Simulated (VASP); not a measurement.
# LiAl3 (Pm-3m) in VASP: further runs

One crystal, LiAl3, is run at these levels: PBE; tasks: single point, relaxation of cell and atoms.

All numbers are computed with VASP 6.6.1; they aren't measurements. Logs are shortened: lines on timing, memory, paths and dates and some standing lists are left out, and cuts for length are marked.

### Step 1. The structure

It takes space group Pm-3m (No. 221, cubic). Conventional cell: a = 4.026 Å, b = 4.026 Å, c = 4.026 Å, α = 90.00°, β = 90.00°, γ = 90.00°. Around Li (site symmetry m-3m) lie 12 Al at 2.85 Å. Al (site symmetry 4/mmm) is surrounded by 4 Li at 2.85 Å and 8 Al at 2.85 Å.

The cell comes from a database or a generator and needn't be the stable form of this composition.

### Step 2. Single point, PBE

INCAR reads:

```
ALGO = Normal
EDIFF = 1E-6
ENCUT = 520
GGA = PE
ISIF = 2
ISMEAR = 0
LASPH = T
LCHARG = T
LELF = T
LREAL = F
LVHAR = T
LWAVE = F
NBANDS = 14
NELM = 60
PREC = Accurate
SIGMA = 0.1
```

KPOINTS reads:

```
k-points
0
Gamma
  12 12 12
```

POSCAR reads:

```
LiAl3
1.0
    4.0256230347      0.0000000000      0.0000000000
    0.0000000000      4.0256230347      0.0000000000
    0.0000000000      0.0000000000      4.0256230347
Li Al
1 3
Direct
    0.0000000000      0.0000000000      0.0000000000
    0.5000000000      0.5000000000      0.0000000000
    0.5000000000      0.0000000000      0.5000000000
    0.0000000000      0.5000000000      0.5000000000
```

Potentials or basis: VASP PAW PBE potentials, release 64 (Li_sv, Al).

Started as:

```bash
cat potpaw_PBE.64/Li_sv/POTCAR potpaw_PBE.64/Al/POTCAR > POTCAR
mpirun -np 1 vasp_std > vasp.out
```

OUTCAR:

```text
EDIFF = 1E-6
   ENCUT = 520
   GGA = PE
   ISIF = 2
   ISMEAR = 0
   LASPH = T
   LREAL = F
   NELM = 60
   PREC = Accurate

 ion  position               nearest neighbor table
   1  0.000  0.000  0.000-   2 2.85   3 2.85   4 2.85   3 2.85   4 2.85   2 2.85   4 2.85   4 2.85
                             2 2.85   3 2.85   3 2.85   2 2.85
   2  0.500  0.500  0.000-   1 2.85   3 2.85   4 2.85   3 2.85   4 2.85   1 2.85   3 2.85   3 2.85
                             1 2.85   4 2.85   4 2.85   1 2.85
   3  0.500  0.000  0.500-   1 2.85   2 2.85   4 2.85   1 2.85   2 2.85   2 2.85   4 2.85   2 2.85
                             1 2.85   4 2.85   1 2.85   4 2.85
   4  0.000  0.500  0.500-   1 2.85   2 2.85   3 2.85   1 2.85   2 2.85   1 2.85   3 2.85   1 2.85
                             2 2.85   3 2.85   2 2.85   3 2.85

  LATTYP: Found a simple cubic cell.
 ALAT       =     4.0256230347

  Lattice vectors:

 A1 = (   4.0256230347,   0.0000000000,   0.0000000000)
 A2 = (   0.0000000000,   4.0256230347,   0.0000000000)
 A3 = (   0.0000000000,   0.0000000000,   4.0256230347)

Analysis of symmetry for initial positions (statically):
=====================================================================
 Subroutine PRICEL returns:
 Original cell was already a primitive cell.

 Routine SETGRP: Setting up the symmetry group for a
 simple cubic supercell.

 Subroutine GETGRP returns: Found 48 space group operations
 (whereof 48 operations were pure point group operations)
 out of a pool of 48 trial point group operations.

The static configuration has the point symmetry O_h .

Analysis of symmetry for dynamics (positions and initial velocities):
=====================================================================
 Subroutine PRICEL returns:
 Original cell was already a primitive cell.

 Routine SETGRP: Setting up the symmetry group for a
 simple cubic supercell.

 Subroutine GETGRP returns: Found 48 space group operations
 (whereof 48 operations were pure point group operations)
 out of a pool of 48 trial point group operations.

The dynamic configuration has the point symmetry O_h .

 Subroutine INISYM returns: Found 48 space group operations
 (whereof 48 operations are pure point group operations),
 and found     1 'primitive' translations

----------------------------------------------------------------------------------------

                                     Primitive cell

  volume of cell :      65.2378

  direct lattice vectors                    reciprocal lattice vectors
     4.025623035  0.000000000  0.000000000     0.248408753  0.000000000  0.000000000
     0.000000000  4.025623035  0.000000000     0.000000000  0.248408753  0.000000000
     0.000000000  0.000000000  4.025623035     0.000000000  0.000000000  0.248408753

  length of vectors
     4.025623035  4.025623035  4.025623035     0.248408753  0.248408753  0.248408753

  position of ions in fractional coordinates (direct lattice)
     0.000000000  0.000000000  0.000000000
     0.500000000  0.500000000  0.000000000
     0.500000000  0.000000000  0.500000000
     0.000000000  0.500000000  0.500000000

  ion indices of the primitive-cell ions
   primitive index   ion index
                 1           1
                 2           2
                 3           3
                 4           4

----------------------------------------------------------------------------------------

 KPOINTS: k-points

Automatic generation of k-mesh.
 Grid dimensions read from file:
 generate k-points for:   12   12   12

 Generating k-lattice:

  Cartesian coordinates                     Fractional coordinates (reciprocal lattice)
     0.020700729  0.000000000  0.000000000     0.083333333  0.000000000  0.000000000
     0.000000000  0.020700729  0.000000000     0.000000000  0.083333333  0.000000000
     0.000000000  0.000000000  0.020700729     0.000000000  0.000000000  0.083333333

  Length of vectors
     0.020700729  0.020700729  0.020700729

  Shift w.r.t. Gamma in fractional coordinates (k-lattice)
     0.000000000  0.000000000  0.000000000

 Subroutine IBZKPT returns following result:
 ===========================================

 Found     84 irreducible k-points:

 Following reciprocal coordinates:
            Coordinates               Weight
  0.000000  0.000000  0.000000      1.000000
  0.083333  0.000000  0.000000      6.000000
  0.166667  0.000000  0.000000      6.000000
  0.250000  0.000000  0.000000      6.000000
  0.333333  0.000000  0.000000      6.000000
  0.416667  0.000000  0.000000      6.000000
[... 16 lines left out ...]
  0.333333  0.333333  0.000000     12.000000
  0.416667  0.333333  0.000000     24.000000
 [... further k-points ...]
   k-points           NKPTS =     84   k-points in BZ     NKDIM =     84   number of bands    NBANDS=     14
   number of dos      NEDOS =    301   number of ions     NIONS =      4
   total plane-waves  NPLWV =  27000
   dimension x,y,z NGX =    30 NGY =   30 NGZ =   30
   dimension x,y,z NGXF=    60 NGYF=   60 NGZF=   60
   ions per type =               1   3
   NGX,Y,Z   is equivalent  to a cutoff of  12.39, 12.39, 12.39 a.u.
   NGXF,Y,Z  is equivalent  to a cutoff of  24.78, 24.78, 24.78 a.u.
 SYSTEM =  unknown system
   PREC   = accura    normal or accurate (medium, high low for compatibility)
   ISTART =      0    job   : 0-new  1-cont  2-samecut
   ICHARG =      2    charge: 1-file 2-atom 10-const
   ISPIN  =      1    spin polarized calculation?
   LNONCOLLINEAR =      F non collinear calculations
   LSORBIT =      F    spin-orbit coupling
   LASPH  =      T    aspherical Exc in radial PAW
   ENCUT  =  520.0 eV  38.22 Ry    6.18 a.u.   7.48  7.48  7.48*2*pi/ulx,y,z
   NELM   =     60;   NELMIN=  2; NELMDL= -5     # of ELM steps
   EDIFF  = 0.1E-05   stopping-criterion for ELM
   LREAL  =      F    real-space projection
   EDIFFG = 0.1E-04   stopping-criterion for IOM
   NSW    =      0    number of steps for IOM
   IBRION =     -1    ionic relax: 0-MD 1-quasi-New 2-CG
   NFREE  =      0    steps in history (QN), initial steepest desc. (CG)
   ISIF   =      2    stress and relaxation
   ISYM   =      2    0-nonsym 1-usesym 2-fastsym
   POTIM  = 0.5000    time-step for ionic-motion
   TEBEG  =    0.0;   TEEND  =   0.0 temperature during run
   PSTRESS=    0.0 pullay stress
   NELECT =      12.0000    total number of electrons
   NUPDOWN=      -1.0000    fix difference up-down
   EMIN   =  10.00;   EMAX   =-10.00  energy-range for DOS
   EFERMI =   0.00;   METHOD = LEGACY
   ISMEAR =     0;   SIGMA  =   0.10  broadening in eV -4-tet -1-fermi 0-gaus
   EFERMI_NEDOS =   21; number of points for ismear=-14 and -15
   IALGO  =     38    algorithm
   IMIX   =      4    mixing-type and parameters
     AMIX     =   0.40;   BMIX     =  1.00
     AMIX_MAG =   1.60;   BMIX_MAG =  1.00
  volume/ion in A,a.u.               =      16.31       110.06
  Fermi-wavevector in a.u.,A,eV,Ry     =   0.931041  1.759412 11.794038  0.866837
  Thomas-Fermi vector in A             =   2.057493
   LORBIT       =      0    0 simple, 1 ext, 2 COOP (PROOUT), +10 PAW based schemes
   GGA     = PE    functional components
   LHFCALC =     F    Hartree Fock is set to
   AEXX    =    0.0000 exact exchange contribution
   IVDW    =     0    specifies the selected vdW correction
   LEPSILON=     F    determine dielectric tensor
   LRPA    =     F    only Hartree local field effects (RPA)
 non-spin polarized calculation
 Gauss-broadening in eV      SIGMA  =   0.10
  energy-cutoff  :      520.00
  volume of cell :       65.24
 maximum number of plane-waves:      1791
 NGX is ok and might be reduce to    30
   NGX = 15   NGY = 15   NGZ = 15

 number of electron      11.9999992 magnetization

 Free energy of the ion-electron system (eV)
  ---------------------------------------------------
  ext. energy  EPLUGINS =         0.00000000
  ---------------------------------------------------
  free energy    TOTEN  =       -13.54384601 eV

  energy without entropy =      -13.53649055  energy(sigma->0) =      -13.54016828

 E-fermi :   6.3540     XC(G=0):  -9.6506

 val. band max:        6.3495296007   @ k =   0.5000   0.1667   0.0000
 cond. band min:       6.3648211964   @ k =   0.2500   0.2500   0.0833
 fundamental gap:      0.0152915957
 Fermi energy:         6.3539687736

 k-point     1 :       0.0000    0.0000    0.0000
  band No.  band energies     occupation
      1     -39.7885      2.00000
      2      -3.5450      2.00000
      3       4.4046      2.00000
      4       4.4046      2.00000
      5       4.4046      2.00000
      6       5.6294      2.00000
      7       5.6294      2.00000
      8       7.6838      0.00000
      9      12.5936      0.00000
     10      12.5936      0.00000
     11      12.5936      0.00000
     12      12.8913      0.00000
     13      12.8913      0.00000
     14      12.8913      0.00000

 k-point     2 :       0.0833    0.0000    0.0000
  band No.  band energies     occupation
      1     -39.7884      2.00000
      2      -3.4872      2.00000
      3       3.6336      2.00000
      4       4.4622      2.00000
      5       4.4622      2.00000
      6       5.6915      2.00000
      7       6.2995      1.55854
      8       7.9213      0.00000
      9      11.5598      0.00000
     10      11.5598      0.00000
     11      12.1977      0.00000
     12      12.9480      0.00000
     13      13.0781      0.00000
     14      13.0781      0.00000

 k-point     3 :       0.1667    0.0000    0.0000
  band No.  band energies     occupation
      1     -39.7884      2.00000
      2      -3.3153      2.00000
      3       2.5186      2.00000
      4       4.6346      2.00000
      5       4.6346      2.00000
      6       5.8773      2.00000
      7       6.9035      0.00000
      8       8.8371      0.00000
      9      10.3567      0.00000
     10      10.3567      0.00000
     11      11.3438      0.00000
     12      12.8114      0.00000
     13      13.1162      0.00000
     14      13.2531      0.00000

 k-point     4 :       0.2500    0.0000    0.0000
  band No.  band energies     occupation
      1     -39.7883      2.00000
      2      -3.0337      2.00000
      3       1.4602      2.00000
      4       4.9200      2.00000
      5       4.9200      2.00000
      6       6.1856      1.98277
      7       7.1746      0.00000
      8       9.2549      0.00000
      9       9.2549      0.00000
     10      10.2734      0.00000
     11      10.3856      0.00000
     12      12.3036      0.00000
     13      13.3879      0.00000
     14      13.5283      0.00000

 k-point     5 :       0.3333    0.0000    0.0000
  band No.  band energies     occupation
      1     -39.7882      2.00000
      2      -2.6557      2.00000
      3       0.5166      2.00000
      4       5.3124      2.00000
      5       5.3124      2.00000
      6       6.6136      0.00024
      7       7.3456      0.00000
      8       8.2760      0.00000
      9       8.2760      0.00000
     10       9.4541      0.00000
     11      11.5563      0.00000
[... 276 lines left out ...]
 k-point    22 :       0.5000    0.2500    0.0000
  band No.  band energies     occupation
      1     -39.7880      2.00000
      2      -1.4194      2.00000
      3      -0.1895      2.00000
      4       3.0371      2.00000
      5       4.2956      2.00000
      6       6.6320      0.00008
      7       7.5102      0.00000
      8       8.2619      0.00000
      9       9.5819      0.00000
     10      10.8639      0.00000
     11      11.7363      0.00000
     12      12.0933      0.00000
     13      12.4407      0.00000
     14      13.1011      0.00000

 k-point    23 :       0.3333    0.3333    0.0000
  band No.  band energies     occupation
      1     -39.7880      2.00000
      2      -1.7386      2.00000
      3       1.0452      2.00000
      4       1.7072      2.00000
      5       4.4866      2.00000
      6       6.2169      1.94739
      7       8.0960      0.00000
      8       9.0482      0.00000
      9       9.3021      0.00000
     10      10.4589      0.00000
     11      11.4071      0.00000
     12      12.2959      0.00000
     13      12.6545      0.00000
     14      13.2131      0.00000

 k-point    24 :       0.4167    0.3333    0.0000
  band No.  band energies     occupation
      1     -39.7879      2.00000
      2      -1.2821      2.00000
      3       0.4908      2.00000
      4       1.8367      2.00000
      5       3.7965      2.00000
      6       6.6883      0.00000
      7       8.3404      0.00000
      8       8.4690      0.00000
      9       9.6260      0.00000
     10      10.1076      0.00000
     11      11.4444      0.00000
     12      11.5016      0.00000
     13      13.1812      0.00000
     14      13.8068      0.00000

 [... further k-points ...]
[... 5 lines left out ...]
  --------------------------------------------------------------------------------------
  -------------------------------------------------------------------------------------
  Total       -0.0233373     -0.0233373     -0.0233373      0.0000000     -0.0000000      0.0000000
  in kB       -0.5731419     -0.5731419     -0.5731419      0.0000000     -0.0000000      0.0000000
  external PRESSURE =      -0.5731419 kB  Pullay stress =       0.0000000 kB

 VOLUME and BASIS-vectors are now :
 -----------------------------------------------------------------------------
  energy-cutoff  :      520.00
  volume of cell :       65.24
      direct lattice vectors                 reciprocal lattice vectors
     4.025623035  0.000000000  0.000000000     0.248408753  0.000000000  0.000000000
     0.000000000  4.025623035  0.000000000     0.000000000  0.248408753  0.000000000
     0.000000000  0.000000000  4.025623035     0.000000000  0.000000000  0.248408753

 POSITION                                       TOTAL-FORCE (eV/Angst)
 -----------------------------------------------------------------------------------
      0.00000      0.00000      0.00000         0.000000      0.000000      0.000000
      2.01281      2.01281      0.00000         0.000000      0.000000      0.000000
      2.01281      0.00000      2.01281         0.000000      0.000000      0.000000
      0.00000      2.01281      2.01281         0.000000      0.000000      0.000000
 -----------------------------------------------------------------------------------
    total drift:                                0.000000     -0.000000     -0.000000

  FREE ENERGIE OF THE ION-ELECTRON SYSTEM (eV)
  ---------------------------------------------------
  free  energy   TOTEN  =       -13.5438460140 eV

  energy  without entropy=      -13.5364905456  energy(sigma->0) =      -13.54016828
```

It took 35 s on 1 thread of Intel Xeon Platinum 8488C (Sapphire Rapids), shared host; peak memory 0.2 GiB.

Results:

* Free energy: -13.5438 eV
* Band gap on the k mesh: none (metal or under the smearing width)

Levels at points of the mesh, in eV from the Fermi level:
| k point | band 2 | band 3 | band 4 | band 5 | band 6 | band 7 | band 8 | band 9 | band 10 | band 11 |
| --- | --- | --- | --- | --- | --- | --- | --- | --- | --- | --- |
| (0.00, 0.00, 0.00) | -9.90 | -1.95 | -1.95 | -1.95 | -0.72 | -0.72 | 1.33 | 6.24 | 6.24 | 6.24 |
| (0.50, 0.00, 0.00) | -8.33 | -6.97 | -0.23 | -0.23 | 0.64 | 0.64 | 1.15 | 1.36 | 1.58 | 4.98 |
| (0.50, 0.50, 0.00) | -6.35 | -5.80 | -5.80 | -3.73 | 1.51 | 2.23 | 2.23 | 3.35 | 3.58 | 3.71 |
| (0.50, 0.50, 0.50) | -4.44 | -3.83 | -3.83 | -3.83 | -3.32 | -3.32 | -3.32 | 1.02 | 11.71 | 11.71 |

Caveat: the cutoff is under 1.25 times the usual one of these potentials, so pressure, stress and relaxed cells hold a basis-set (Pulay) error.

(Continued in part 2 of 2.)
